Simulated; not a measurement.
**FePtO2: band structure with PBEsol**

The system is FePtO2.

```
Pt Fe O
1.0
     2.59525   -1.49605    0.00000
     2.59525    1.49605    0.00000
    -1.73878    0.00000    6.17159
Pt Fe O
1 1 2
Direct
  0.00000 0.00000 0.00000
  0.50000 0.50000 0.50000
  0.88919 0.88919 0.67099
  0.11081 0.11081 0.32901
```

The cell comes from a database or a generator and needn't be the stable form of this composition.

```yaml
Program: an electronic-structure code
Task: band structure
Functional: PBEsol
Potentials_or_basis: all-electron LAPW, scalar-relativistic
Cutoff: 397 eV (chosen from the basis error)
Basis_error_allowed: 0.002 eV/atom
k_mesh: 10 × 10 × 5
Occupations: fermi-dirac, width 0.05 eV
Spin: collinear spin, ferromagnetic start
Starting_moments: "[0.0, 3.0, 0.0, 0.0] μB"
```

```
Pressure                : -15.4 GPa
Largest force           : 0.503 eV/Å
Band gap along the path : none (metal or under the smearing width)
Net moment              : 3.54 μB per cell
Absolute moment         : 3.72 μB per cell
Site moments            : Pt -0.08; Fe +3.28; O +0.12 μB
```

Forces on the atoms (eV/Å):
```
Pt   0.000  0.000  0.000
Fe   0.000  0.000  0.000
O    0.014  0.000  0.503
O   -0.014  0.000 -0.503
```

Stress tensor (GPa, compression positive):
```
-14.78   0.00  -0.02
  0.00 -14.62   0.00
 -0.02   0.00 -16.92
```

Levels at the corners of the path, in eV from the Fermi level:
Spin up:
```
point  band 38  band 39  band 40  band 41  band 42  band 43  band 44  band 45
    Γ    -2.45    -2.44    -1.78    -1.77     0.74     0.76     2.21     5.08
    Y    -2.18    -2.03    -1.22    -0.06     0.64     1.65     2.66     6.79
    F    -2.17    -1.79    -1.03    -0.08     0.50     1.49     2.65     6.66
    L    -1.96    -1.02    -0.57    -0.11    -0.06     1.17     2.60     6.01
    I    -2.40    -2.16    -1.91    -0.54    -0.25     1.15     6.29     7.20
```
Spin down:
```
point  band 36  band 37  band 38  band 39  band 40  band 41
    Γ    -2.48    -1.34    -1.33    -0.09    -0.07    -0.07
    Y    -1.43    -0.50    -0.11     0.50     0.57     1.02
    F    -1.31    -0.48    -0.12     0.49     0.56     1.03
    L    -1.03    -0.41    -0.11     0.49     0.63     1.21
    I    -2.07    -1.64    -0.04     0.19     0.56     1.15
```

Run time: 99 s on 4 threads of Arm Neoverse V2, on a shared host, peak memory 1.8 GiB.

Caveat: spin-orbit coupling is left out, which moves the levels of the heavy elements; a cell with one magnetic atom can't hold antiferromagnetic order, which such compounds often take; semilocal functionals often make such compounds metallic where correlation or magnetic order opens a gap, which also shifts bond lengths.
